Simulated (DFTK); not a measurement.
Runs of DFTK 0.8.2 on TaS2. The structure is hexagonal, space group P6_3/mmc (No. 194). Conventional cell: a = 3.339 Å, b = 3.339 Å, c = 12.551 Å, α = 90.00°, β = 90.00°, γ = 120.00°. Around Ta (site symmetry -6m2) lie 6 S at 2.47 Å. S (site symmetry 3m) has 3 Ta at 2.47 Å as nearest neighbours. The cell is a database's computed one.

```tsv
task	level	potentials or basis	k mesh	cutoff (eV)	valence electrons	mesh quality	gap on the mesh (eV)	pressure (GPa)	largest force (eV/Å)
band structure	PBEsol	SG15 1.2 (PBE)	5 × 5 × 2	952	S 6, Ta 27	coarse	none	(a)	(b)
single point	PBE	dojo.nc.sr.pbe.v0_4_1.standard.upf (PBE)	9 × 9 × 3	952	S 6, Ta 13	not flagged	none	1.4	0.19
band structure	PBE	SPMS 1.0 (PBE)	6 × 6 × 2	816	S 6, Ta 13	coarse	none	1.4	0.25
band structure	LDA	cp2k.nc.sr.lda.v0_1.largecore.gth (LDA, GTH, large core)	7 × 7 × 2	816	S 6, Ta 5	not flagged	none	-	0.29
```

Alike in all rows: no spin polarisation; cell as given; smearing fermi-dirac 0.05 eV.

**Question.** Fill in the values left out.

**Answer.** (a) -2.5; (b) 0.07.

Caveats: some runs use coarse meshes; spin-orbit coupling is left out, which moves the levels of the heavy elements (some runs); this functional lacks dispersion, which binds the layers, so the pressure and a relaxed spacing across them are unreliable (some runs); the potentials were made for another functional, which shifts forces and pressure (some runs); this set keeps more shells in the core, which shifts pressures and gaps (some runs).

A k mesh can miss the band edges, and the runs leave out spin-orbit coupling on Ta.

A gap of «none» marks a metal or a gap under the smearing width.

Wall-clock times with 6 atoms in the input: LDA band structure, 3 min; PBE band structure, 4.7 min; PBEsol band structure, 6.6 min; PBE single point, 7.7 min. They ran on one thread of Intel Xeon Platinum 8375C (Ice Lake) or Intel Xeon Platinum 8488C (Sapphire Rapids). Launch command: `julia --threads=1 run.jl`. The times give a sense of scale, and aren't a controlled comparison. The hosts were shared with other jobs, which can slow a run.
